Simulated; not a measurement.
Runs of the program on TaMoW. Symmetry: Fmm2, No. 42, orthorhombic system. Conventional cell: a = 3.204 Å, b = 4.572 Å, c = 13.494 Å, α = 90.00°, β = 90.00°, γ = 90.00°. W (site symmetry mm2) has 2 Mo at 2.70 Å and 4 W at 2.79 Å and 2 Ta at 2.80 Å as nearest neighbours. Ta (site symmetry mm2) is surrounded by 2 Mo at 2.78 Å and 4 Ta at 2.79 Å and 2 W at 2.80 Å. Around Mo (site symmetry mm2) lie 2 W at 2.70 Å and 2 Ta at 2.78 Å and 4 Mo at 2.79 Å. The cell comes from a database or a generator and needn't be the stable form of this composition.

```csv
task,level,cutoff (eV),basis error allowed,pressure (GPa),largest force (eV/Å)
single point,PBEsol,279,0.001 eV/atom,-6.0,0.03
band structure,r2SCAN,257,0.002 eV/atom,-1.6,0.03
band structure,PBEsol,257,0.002 eV/atom,-6.0,0.03
band structure,LDA,257,0.002 eV/atom,-11.1,(a)
```

Alike in all rows: potentials or basis all-electron LAPW, scalar-relativistic; no spin polarisation; cell as given; k mesh 10 × 10 × 10; smearing fermi-dirac 0.05 eV.

Task: Estimate the missing entries.

Result: (a) 0.04.

Not every run made on this cell is shown here.

Wall times with 3 atoms in the input: PBEsol single point, 3.1 min; LDA band structure, 3.2 min; PBEsol band structure, 3.4 min; r2SCAN band structure, 3.7 min. They ran on 2 threads of Arm Neoverse V1 or Arm Neoverse V2. This isn't a like-for-like benchmark. The hosts were shared, and the program was a development build.
